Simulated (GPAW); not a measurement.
Runs of GPAW 26.7.0 on CsPbCl3. It takes space group Pm-3m (No. 221, cubic). Conventional cell: a = 5.605 Å, b = 5.605 Å, c = 5.605 Å, α = 90.00°, β = 90.00°, γ = 90.00°. Pb (site symmetry m-3m) has 6 Cl at 2.80 Å as nearest neighbours. Around Cs (site symmetry m-3m) lie 12 Cl at 3.96 Å. Cl (site symmetry 4/mmm) is surrounded by 2 Pb at 2.80 Å. 

| task | level | potentials or basis | cell | optimizer | fmax | max steps | convergence | ranks | gap on the mesh (eV) | pressure (GPa) | relaxed volume (Å³/atom) |
| --- | --- | --- | --- | --- | --- | --- | --- | --- | --- | --- | --- |
| relaxation of cell and atoms | PBEsol+D3 | PAW data sets generated in the run's folder for this functional, pw | relaxed | BFGS | 0.02 eV/Å | 60 | density=1e-05 forces=0.0001 | - | (c) | 0.0 | (b) |
| relaxation of cell and atoms | PBEsol+D3(BJ)+ATM | PAW data sets generated in the run's folder for this functional, pw | relaxed | BFGS | 0.02 eV/Å | 60 | density=1e-05 forces=0.0001 | - | 2.73 | 0.0 | 34.13 |
| relaxation of cell and atoms | PBEsol | PAW data sets generated in the run's folder for this functional, pw | relaxed | BFGS | 0.02 eV/Å | 60 | density=1e-05 forces=0.0001 | - | 2.81 | 0.0 | - |
| relaxation of cell and atoms | PBEsol+D4 | PAW data sets generated in the run's folder for this functional, pw | relaxed | BFGS | 0.02 eV/Å | 60 | density=1e-05 forces=0.0001 | - | 2.77 | 0.0 | 34.60 |
| relaxation of cell and atoms | PBEsol+D3(BJ) | PAW data sets generated in the run's folder for this functional, pw | relaxed | BFGS | 0.02 eV/Å | 60 | density=1e-05 forces=0.0001 | - | 2.72 | 0.0 | (a) |

Alike in all rows: no spin polarisation; k mesh 5 × 5 × 5; cutoff (eV) 600; smearing fermi-dirac 0.05 eV.

Fill in the values left out.

(a) 34.02; (b) 34.52; (c) 2.76.

Caveats: the real-space grid changes only in steps as the cell moves; spin-orbit coupling is left out, which as a rule narrows the gap of such compounds by several tenths of an eV; an odd mesh through Γ misses points on the zone boundary, where band edges often lie; the relaxation stopped at its first step, so nothing moved (some runs).

A k mesh can miss the band edges, and the runs leave out spin-orbit coupling on Cs, Pb.

Time and hardware: 5 timed runs behind this (inputs of 5 atoms) needed 73 s to 3.4 min of wall time each (median 3.3 min), on one thread of Intel Xeon at 2.5 GHz (Skylake/Cascade Lake). Of these: PBEsol cell relaxation, 73 s; PBEsol+D3 cell relaxation, 2.7 min; PBEsol+D3(BJ) cell relaxation, 3.3 min; PBEsol+D4 cell relaxation, 3.4 min. The times give a sense of scale, and aren't a controlled comparison. The hosts were shared with other jobs, which can slow a run.
